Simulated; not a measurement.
## Barrier of one jump, F in AlGaP$_{2}$

These are results of DFT PBE, scalar-relativistic, plane waves, PAW, not measurements. Run with 420 eV cutoff, 3×3×3 k-mesh, Gaussian smearing of 0.02 eV, no spin polarisation.

Host crystal, relaxed:

```cif
data_structure
_symmetry_space_group_name_H-M 'P 1'
_symmetry_Int_Tables_number 1
_cell_length_a 3.8961
_cell_length_b 3.8961
_cell_length_c 5.5020
_cell_angle_alpha 90.000
_cell_angle_beta 90.000
_cell_angle_gamma 90.000
_cell_volume 83.52
loop_
_atom_site_label
_atom_site_type_symbol
_atom_site_fract_x
_atom_site_fract_y
_atom_site_fract_z
_atom_site_occupancy
Al1 Al 0.50000 0.50000 0.50000 1
Ga1 Ga 0.00000 0.00000 0.00000 1
P1 P 0.00000 0.50000 0.25116 1
P2 P 0.50000 0.00000 0.74884 1
```

In a supercell of 16 host sites with charge -1, interstitial F hops to an equivalent place, moving 0.94 Å between the relaxed ends. Climbing-image nudged elastic band at fixed cell with images 0 (start) to 6 (end), the path measured over all atoms, converged to 0.05 eV/Å; the order of the saddle wasn't checked, and the small cell leaves errors of about a tenth of an eV.

Supercell rows in host cell vectors: 1 1 1; 1 -1 -1; -1 1 -1. F was set at (0.500, 0.500, 0.000) of the host cell.

At the relaxed start F has 1 Al at 1.84 Å.

**Question.** How high is the barrier, and where does the atom pass?

**Answer.** 0.26 eV at image 3, where F has 4 P at 2.47 Å, 2 Al at 2.58 Å, 4 Ga at 2.77 Å.

Cost: 1 run of about 14 core-minutes, on Arm Neoverse V1 (shared hosts).